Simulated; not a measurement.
**SnP: enthalpy against pressure**

SnP, Fm-3m, a = 5.591 Å. The structure is a Materials Project entry; whether it is the stable form wasn't checked. The program: PBE, PAW, 420 eV, Γ-centred 14×14×14 mesh on 2 atoms, Gaussian smearing 0.10 eV; no spin polarisation. Cell and atoms are relaxed at each pressure, and no other structure is tried, so the rows at high pressure may lie past a change of phase. y is the enthalpy over the state at zero pressure; there V0 = 21.850 Å³/atom. The pressures are the targets, met within 0.03 GPa.

| P (GPa) | y (eV/atom) |
| --- | --- |
| -1.0 | -0.1373 |
| 0.0 | 0.0000 |
| 1.0 | 0.1354 |
| 4.0 | 0.5318 |
| 12.0 | 1.5316 |
| 25.0 | 3.0305 |
| 50.0 | ? |
| 90.0 | 9.3604 |

Problem. Fit y = c1 P + c2 P² + c3 P³ to the other rows, say what c1 and c2 mean, and predict the missing value.

Solution. Least squares on the rows shown. y = 0.13481 P − 0.00062226 P² + 3.1103×10⁻⁶ P³. Since dH/dP = V, c1 is V0: 0.13481 eV/GPa × 160.2 = 21.597 Å³ against 21.850; c2 = −V0/(2B0) gives B0 = 108 GPa, where a Birch–Murnaghan fit to the volumes of the same runs (not shown) gives 73 GPa: a cubic over this range folds the higher terms into c2. Above P = −c2/(3 c3) = 67 GPa the cubic's slope, the volume, would rise with pressure, so the form fails there. At P = 50.0 the fit asked for gives 5.5736 eV/atom. The run gave 5.6390 eV/atom, so the fit is 0.0654 eV/atom too low, 0.69 % of the span of the series, against an rms of 0.0015 eV/atom on the fitted rows. With a term in P⁴ added, a fit to the same known rows predicts 5.7059 eV/atom, which misses by about as much or more on the other side: the known rows don't fix the higher terms.

Run times: 8 of the runs behind this (inputs of 2 atoms) took 15 to 20 s of wall time each (median 17 s), on one thread (processor not recorded). For example: PBE cell relaxation, 19 s. The program was a development build.
